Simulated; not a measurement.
## BiTeBr under changes of volume

One of the cells (36.500 Å³/atom); the others are scaled copies at fixed shape and fractional positions:

```xyz
3
Lattice="4.3096 0.0000 0.0000 -2.1548 3.7322 0.0000 0.0000 0.0000 6.8078" Properties=species:S:1:pos:R:3 pbc="T T T"
Bi    0.0000    0.0000    0.0419
Te    0.0000    2.4882    1.7764
Br    2.1548    1.2441    4.9896
```

The cell is a database's computed one.

| Item | Value |
| --- | --- |
| Program | unnamed code |
| Functional | PBE |
| Potentials or basis | all-electron LAPW, scalar-relativistic |
| Cutoff | 210 eV (chosen from the basis error) |
| Basis error allowed | 0.001 eV/atom |
| k mesh | 7 × 7 × 4 |
| Occupations | fermi-dirac, width 0.05 eV |
| Spin | no spin polarisation |

| volume (Å³/atom) | energy over the lowest point (meV/atom) | pressure (GPa) | largest force (eV/Å) |
| --- | --- | --- | --- |
| 34.310 | 34.70 | 3.9 | 0.688 |
| 35.040 | 19.37 | 2.8 | 0.481 |
| 35.770 | 8.78 | 1.8 | 0.290 |
| 36.500 | 2.48 | 1.0 | 0.112 |
| 37.230 | 0.00 | 0.2 | 0.053 |
| 37.960 | ? | ? | ? |
| 38.690 | 5.00 | -1.2 | 0.348 |

**Question.** What does the run at 37.960 Å³/atom give?

**Answer.** Energy over the lowest point 0.96 meV/atom; pressure -0.6 GPa; largest force 0.206 eV/Å.

Worked out: A Birch-Murnaghan fit of order 3 (a polynomial in V^(-2/3)) to the other rows has its minimum at 37.38 Å³/atom with B0 = V·E''(V) = 38 GPa and B' = 4.5 at fixed shape and positions, which overstates the stiffness. It gives 0.96 meV/atom at 37.960 Å³/atom, against the run's 0.96, and -dE/dV = -0.6 GPa, against -0.6.

Energies are extrapolated to zero smearing.

Caveats: this functional lacks dispersion, which binds the layers, so the pressure and a relaxed spacing across them are unreliable.

Cost: 7 timed runs behind this (PBE single point; inputs of 3 atoms) took 28 to 29 s of wall time each (median 28 s), on 2 threads of Intel Xeon Platinum 8259CL (Skylake/Cascade Lake). Launch command: `dft run input.yaml --threads 2 --pin off --max-ram 6144MiB --backend cpu --events-out ev --progress --plain --runs-dir out`. The hosts were shared with other jobs. The program was a development build.
